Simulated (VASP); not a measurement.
# Ti2C (R-3m) in VASP: a series of runs

One crystal, Ti2C, is run at these levels: LDA; tasks: single point.

All numbers are computed with VASP 6.6.1; they aren't measurements. Logs are shortened: lines on timing, memory, paths and dates and some standing lists are left out, and cuts for length are marked.

**1. Starting point**

Symmetry: R-3m, No. 166, trigonal system. Conventional cell: a = 3.081 Å, b = 3.081 Å, c = 14.441 Å, α = 90.00°, β = 90.00°, γ = 120.00°. Ti (site symmetry 3m) has 3 C at 2.11 Å as nearest neighbours. C (site symmetry -3m) is surrounded by 6 Ti at 2.11 Å.

The cell comes from a database or a generator and needn't be the stable form of this composition.

**2. Single point, LDA**

Input file INCAR:

```
PREC = Accurate ; ENCUT = 400
EDIFF = 1E-6 ; ISMEAR = 0
SIGMA = 0.05 ; LREAL = False
LASPH = True ; NELM = 100
ALGO = Normal ; ISIF = 2
LWAVE = False ; LCHARG = False
GGA = CA ; ADDGRID = False
```

Input file KPOINTS:

```
regular mesh
0
Gamma
  3 3 3
```

Input file POSCAR:

```
Ti2C
1.0
    1.5406981810      0.8895225095      4.8137698526
   -1.5406981810      0.8895225095      4.8137698526
    0.0000000000     -1.7790450191      4.8137698526
Ti C
2 1
Direct
    0.7450900000      0.7988020000      0.7202090000
    0.2271710000      0.2861310000      0.2134460000
    0.5076900000      0.5134780000      0.4918170000
```

Potentials or basis: VASP PAW LDA potentials, release 64 (Ti_sv, C).

Started as:

```sh
$ cat potpaw_LDA.64/Ti_sv/POTCAR potpaw_LDA.64/C/POTCAR > POTCAR
$ mpirun -np 1 vasp_std > vasp.out
```

OUTCAR:

```text
PREC = Accurate
   ENCUT = 400
   EDIFF = 1E-6
   ISMEAR = 0
   LREAL = False
   LASPH = True
   NELM = 100
   ISIF = 2
   GGA = CA

 Found     14 irreducible k-points:

 Following reciprocal coordinates:
            Coordinates               Weight
  0.000000  0.000000  0.000000      1.000000
  0.333333  0.000000 -0.000000      2.000000
  0.000000  0.333333 -0.000000      2.000000
  0.000000  0.000000  0.333333      2.000000
  0.333333  0.333333 -0.000000      2.000000
 -0.333333  0.000000 -0.333333      2.000000
   k-points           NKPTS =     14   k-points in BZ     NKDIM =     14   number of bands    NBANDS=     18
   number of dos      NEDOS =    301   number of ions     NIONS =      3
   total plane-waves  NPLWV =  46656
   dimension x,y,z NGX =    36 NGY =   36 NGZ =   36
   dimension x,y,z NGXF=    72 NGYF=   72 NGZF=   72
   ions per type =               2   1
   NGX,Y,Z   is equivalent  to a cutoff of  11.66, 11.66, 11.66 a.u.
   NGXF,Y,Z  is equivalent  to a cutoff of  23.32, 23.32, 23.32 a.u.
 SYSTEM =  unknown system
   PREC   = accura    normal or accurate (medium, high low for compatibility)
   ISTART =      0    job   : 0-new  1-cont  2-samecut
   ICHARG =      2    charge: 1-file 2-atom 10-const
   ISPIN  =      1    spin polarized calculation?
   LNONCOLLINEAR =      F non collinear calculations
   LSORBIT =      F    spin-orbit coupling
   LASPH  =      T    aspherical Exc in radial PAW
   ENCUT  =  400.0 eV  29.40 Ry    5.42 a.u.   8.37  8.37  8.37*2*pi/ulx,y,z
   NELM   =    100;   NELMIN=  2; NELMDL= -5     # of ELM steps
   EDIFF  = 0.1E-05   stopping-criterion for ELM
   LREAL  =      F    real-space projection
   EDIFFG = 0.1E-04   stopping-criterion for IOM
   NSW    =      0    number of steps for IOM
   IBRION =     -1    ionic relax: 0-MD 1-quasi-New 2-CG
   NFREE  =      0    steps in history (QN), initial steepest desc. (CG)
   ISIF   =      2    stress and relaxation
   ISYM   =      2    0-nonsym 1-usesym 2-fastsym
   POTIM  = 0.5000    time-step for ionic-motion
   TEBEG  =    0.0;   TEEND  =   0.0 temperature during run
   PSTRESS=    0.0 pullay stress
   NELECT =      28.0000    total number of electrons
   NUPDOWN=      -1.0000    fix difference up-down
   EMIN   =  10.00;   EMAX   =-10.00  energy-range for DOS
   EFERMI =   0.00;   METHOD = LEGACY
   ISMEAR =     0;   SIGMA  =   0.05  broadening in eV -4-tet -1-fermi 0-gaus
   EFERMI_NEDOS =   21; number of points for ismear=-14 and -15
   IALGO  =     38    algorithm
   IMIX   =      4    mixing-type and parameters
     AMIX     =   0.40;   BMIX     =  1.00
     AMIX_MAG =   1.60;   BMIX_MAG =  1.00
  volume/ion in A,a.u.               =      13.19        89.04
  Fermi-wavevector in a.u.,A,eV,Ry     =   1.458670  2.756487 28.949376  2.127719
  Thomas-Fermi vector in A             =   2.575328
   LORBIT       =      0    0 simple, 1 ext, 2 COOP (PROOUT), +10 PAW based schemes
   GGA     = CA    functional components
   LHFCALC =     F    Hartree Fock is set to
   AEXX    =    0.0000 exact exchange contribution
   IVDW    =     0    specifies the selected vdW correction
   LEPSILON=     F    determine dielectric tensor
   LRPA    =     F    only Hartree local field effects (RPA)
 non-spin polarized calculation
 Gauss-broadening in eV      SIGMA  =   0.05
  energy-cutoff  :      400.00
  volume of cell :       39.58
 maximum number of plane-waves:       724
 NGX is ok and might be reduce to    36
   NGX = 17   NGY = 17   NGZ = 17

 number of electron      28.0000000 magnetization

 Free energy of the ion-electron system (eV)
  ---------------------------------------------------
  ext. energy  EPLUGINS =         0.00000000
  ---------------------------------------------------
  free energy    TOTEN  =       -29.34174611 eV

  energy without entropy =      -29.33584558  energy(sigma->0) =      -29.33879585

 E-fermi :   8.2397     XC(G=0): -12.0796

 val. band max:        8.2231215394   @ k =  -0.3333   0.3333   0.3333
 cond. band min:       8.2426704715   @ k =   0.3333   0.3333  -0.3333
 fundamental gap:      0.0195489321
 Fermi energy:         8.2396984861

 k-point     1 :       0.0000    0.0000    0.0000
  band No.  band energies     occupation
      1     -47.9446      2.00000
      2     -47.7869      2.00000
      3     -24.9059      2.00000
      4     -24.3992      2.00000
      5     -24.3800      2.00000
      6     -24.2960      2.00000
[... 10 lines left out ...]
     17       9.9819      0.00000
     18      10.0089      0.00000

 k-point     2 :       0.3333    0.0000   -0.0000
  band No.  band energies     occupation
      1     -47.8944      2.00000
      2     -47.7687      2.00000
      3     -24.7715      2.00000
      4     -24.6468      2.00000
      5     -24.5188      2.00000
      6     -24.4616      2.00000
[... 10 lines left out ...]
     17      10.0053      0.00000
     18      10.6567      0.00000

 k-point     3 :       0.0000    0.3333   -0.0000
  band No.  band energies     occupation
      1     -47.8939      2.00000
      2     -47.7694      2.00000
      3     -24.7713      2.00000
      4     -24.6597      2.00000
      5     -24.5102      2.00000
      6     -24.4488      2.00000
[... 10 lines left out ...]
     17      10.0482      0.00000
     18      10.7015      0.00000

 k-point     4 :       0.0000    0.0000    0.3333
  band No.  band energies     occupation
      1     -47.8941      2.00000
      2     -47.7691      2.00000
      3     -24.7738      2.00000
      4     -24.6535      2.00000
      5     -24.5209      2.00000
      6     -24.4536      2.00000
[... 10 lines left out ...]
     17      10.0073      0.00000
     18      10.6637      0.00000

 k-point     5 :       0.3333    0.3333   -0.0000
  band No.  band energies     occupation
      1     -47.8938      2.00000
      2     -47.7690      2.00000
      3     -24.8120      2.00000
      4     -24.7076      2.00000
      5     -24.4773      2.00000
      6     -24.4641      2.00000
[... 10 lines left out ...]
     17      10.3035      0.00000
     18      10.5239      0.00000

 k-point     6 :      -0.3333    0.0000   -0.3333
  band No.  band energies     occupation
      1     -47.8937      2.00000
      2     -47.7693      2.00000
      3     -24.8090      2.00000
      4     -24.7106      2.00000
      5     -24.4747      2.00000
      6     -24.4589      2.00000
[... 10 lines left out ...]
     17      10.3521      0.00000
     18      10.5408      0.00000

 [... further k-points ...]

------------------------ aborting loop because EDIFF is reached ----------------------------------------

  FORCE on cell =-STRESS in cart. coord.  units (eV):
  Direction    XX          YY          ZZ          XY          YZ          ZX
  --------------------------------------------------------------------------------------
  -------------------------------------------------------------------------------------
  Total       -2.0217275     -1.9529224     -1.2443522      0.2455894      0.1334624      0.2496221
  in kB      -81.8318024    -79.0468342    -50.3666216      9.9405202      5.4020458     10.1037466
  external PRESSURE =     -70.4150861 kB  Pullay stress =       0.0000000 kB

 VOLUME and BASIS-vectors are now :
 -----------------------------------------------------------------------------
  energy-cutoff  :      400.00
  volume of cell :       39.58
      direct lattice vectors                 reciprocal lattice vectors
     1.540698181  0.889522510  4.813769853     0.324528195  0.187366441  0.069245798
    -1.540698181  0.889522510  4.813769853    -0.324528195  0.187366441  0.069245798
     0.000000000 -1.779045019  4.813769853     0.000000000 -0.374732882  0.069245798

 POSITION                                       TOTAL-FORCE (eV/Angst)
 -----------------------------------------------------------------------------------
     -0.08275      0.09204     10.89886         0.570865     -0.466289      0.185937
     -0.09084      0.07686      3.49840         0.763415     -0.362807      0.994552
     -0.00892      0.03339      7.28316        -1.334280      0.829096     -1.180489
 -----------------------------------------------------------------------------------
    total drift:                               -0.000109      0.000059     -0.000285

  FREE ENERGIE OF THE ION-ELECTRON SYSTEM (eV)
  ---------------------------------------------------
  free  energy   TOTEN  =       -29.3417461131 eV

  energy  without entropy=      -29.3358455794  energy(sigma->0) =      -29.33879585
```

Run time: 15 s. Hardware: 1 thread of AMD EPYC 9R14 (Zen 4), shared host; peak memory 0.13 GiB.

These settings aren't checked as converged: the numbers below hold their error.

What came out:

```yaml
Free_energy: -29.3417 eV
Largest_force: 1.965 eV/Å
Band_gap_on_the_k_mesh: none (metal or under the smearing width)
```

Caveat: the k mesh is coarse (spacing up to 0.80 Å⁻¹), so the values aren't converged; the cutoff is under 1.25 times the usual one of these potentials, so pressure, stress and relaxed cells hold a basis-set (Pulay) error.

**3. Single point, LDA**

INCAR: that of step 2 with these lines changed.

```diff
@@ -1,2 +1,2 @@
-PREC = Accurate ; ENCUT = 400
+PREC = Accurate ; ENCUT = 460
 EDIFF = 1E-6 ; ISMEAR = 0
```

KPOINTS is that of step 2.

Input file POSCAR:

```
Ti2C
1.0
    1.5406981810      0.8895225095      4.8137698526
   -1.5406981810      0.8895225095      4.8137698526
    0.0000000000     -1.7790450191      4.8137698526
Ti C
2 1
Direct
    0.7545021700      0.7545021700      0.7545021700
    0.2454978300      0.2454978300      0.2454978300
    0.5000000000      0.5000000000      0.5000000000
```

Potentials or basis: VASP PAW LDA potentials, release 64 (Ti_sv, C).

Started as:

```sh
$ cat potpaw_LDA.64/Ti_sv/POTCAR potpaw_LDA.64/C/POTCAR > POTCAR
$ mpirun -np 1 vasp_std > vasp.out
```

Run time: 8.4 s. Hardware: 1 thread of AMD EPYC 9R14 (Zen 4), shared host; peak memory 0.13 GiB.

The run converged, but some of its settings lie outside the range that counts as converged, so its numbers aren't taken as properties of the crystal.

What came out:

```
Free energy            : -29.4716 eV
Pressure               : -9.6 GPa
Largest force          : 0.358 eV/Å
Band gap on the k mesh : none (metal or under the smearing width)
```

Caveat: the k mesh is coarse (spacing up to 0.80 Å⁻¹), so the values aren't converged; the cutoff is under 1.25 times the usual one of these potentials, so pressure, stress and relaxed cells hold a basis-set (Pulay) error.

**4. Single point, LDA**

INCAR is that of step 3.

KPOINTS is that of step 3.

Input file POSCAR:

```
Ti2C
1.0
    1.5406981810      0.8895225095      4.8137698526
   -1.5406981810      0.8895225095      4.8137698526
    0.0000000000     -1.7790450191      4.8137698526
Ti C
2 1
Direct
    0.7450900000      0.7988020000      0.7202090000
    0.2271710000      0.2861310000      0.2134460000
    0.5076900000      0.5134780000      0.4918170000
```

Started as:

```sh
$ cat potpaw_LDA.64/Ti_sv/POTCAR potpaw_LDA.64/C/POTCAR > POTCAR
$ mpirun -np 1 vasp_std > vasp.out
```

Wall time 16 s (1 thread of AMD EPYC 9R14 (Zen 4), shared host); peak memory 0.12 GiB.

These settings aren't checked as converged: the numbers below hold their error.

What came out:

* Free energy: -29.3499 eV
* Pressure: -6.1 GPa
* Largest force: 1.974 eV/Å
* Band gap on the k mesh: none (metal or under the smearing width)

Caveat: the k mesh is coarse (spacing up to 0.80 Å⁻¹), so the values aren't converged; the cutoff is under 1.25 times the usual one of these potentials, so pressure, stress and relaxed cells hold a basis-set (Pulay) error.
